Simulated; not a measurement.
## A series in displacement on BN

All results are calculated. All atoms of one element of a crystal moved along a line, all else fixed, by plane-wave density functional theory with PAW datasets, free energies less that of the undisturbed cell, pressure positive in compression; scalar-relativistic.

The cell before atoms are moved (space group F-43m, No. 216):
```
cell vectors (Å)
   0.0000     1.8130     1.8130
   1.8130     0.0000     1.8130
   1.8130     1.8130     0.0000
atoms (fractions of the cell vectors)
B   0.00000  0.00000  0.00000
N   0.75000  0.75000  0.75000
```

Settings of every row: functional PBEsol; dispersion none; spin none; wave cutoff 420 eV; k mesh 12x12x12; occupations gaussian; smearing width 0.05 eV; k shift 0x0x0; start as given; moved element N; direction 0.57735, -0.57735, -0.57735 Cartesian unit vector.

Limits: reference crystal is not relaxed; semilocal functionals tend to give too small a gap.

| row | displacement (Å) | energy change (eV a cell) | force along direction (eV/Å summed over the moved atoms) | pressure (GPa) | gap on mesh (eV) |
| --- | --- | --- | --- | --- | --- |
| 1 | -0.1 | 0.0999 | 1.8218 | -3.876 | 3.333 |
| 2 | -0.075 | 0.0587 | 1.4648 | -4.878 | 3.549 |
| 3 | -0.05 | 0.0272 | 1.043 | -5.645 | 3.781 |
| 4 | -0.025 | ? | ? | ? | ? |
| 5 | 0 | 0 | 0 | -6.31 | 4.28 |
| 6 | 0.025 | 0.0076 | -0.6234 | -6.122 | 4.147 |
| 7 | 0.05 | 0.0317 | -1.316 | -5.526 | 4.005 |
| 8 | 0.075 | 0.074 | -2.0788 | -4.475 | 3.854 |
| 9 | 0.0875 | 0.1025 | -2.4869 | -3.763 | 3.776 |
| 10 | 0.1 | 0.1363 | -2.9133 | -2.919 | 3.696 |

Question: what energy change and force along direction should row 4 give?

Worked fit of energy change. Take t = displacement, in Å. The shown rows have t = -0.1, -0.075, -0.05, 0, 0.025, 0.05, 0.075, 0.0875, 0.1. Least squares give energy change = −0.001 + 0.137 × t + 11.936 × t² eV a cell; a straight line predicts inner rows, each left out in turn, worse (root mean square 0.042 against 0.004 eV a cell). The rows lie off it by -0.0048, 0.0028, 0.0052, 0.0010, -0.0023, -0.0040, -0.0024, 0.0001, 0.0042 (root mean square 0.0034 eV a cell), a smooth pattern that one more power would take up: the form is only approximate. The withheld row has t = -0.025, so the fit gives −0.001 + 0.137 × (-0.025) + 11.936 × (-0.025)² = 0.0030 eV a cell.

The calculation gave 0.0071 eV a cell. The fit lies 0.0041 eV a cell (58 % of the value, 3 % of the column's range) below it; its largest miss of a shown row is 0.0052 eV a cell.

Worked fit of force along direction. Take t = displacement, in Å. The shown rows have t = -0.1, -0.075, -0.05, 0, 0.025, 0.05, 0.075, 0.0875, 0.1. Least squares give force along direction = 0.00053 − 23.6467 × t − 54.643 × t² eV/Å summed over the moved atoms; a straight line predicts inner rows, each left out in turn, worse (root mean square 0.19 against 0.0025 eV/Å summed over the moved atoms). The rows lie off it by 0.0030, -0.0019, -0.0033, -0.0005, 0.0014, 0.0024, 0.0015, 0.0000, -0.0027 (root mean square 0.0021 eV/Å summed over the moved atoms), a smooth pattern that one more power would take up: the form is only approximate. The withheld row has t = -0.025, so the fit gives 0.00053 − 23.6467 × (-0.025) − 54.643 × (-0.025)² = 0.5575 eV/Å summed over the moved atoms.

The calculation gave 0.5551 eV/Å summed over the moved atoms. The fit lies 0.0024 eV/Å summed over the moved atoms (0.051 % of the column's range) above it; its largest miss of a shown row is 0.0033 eV/Å summed over the moved atoms.

The other values of row 4: pressure -6.136 GPa; gap on mesh 4.026 eV.
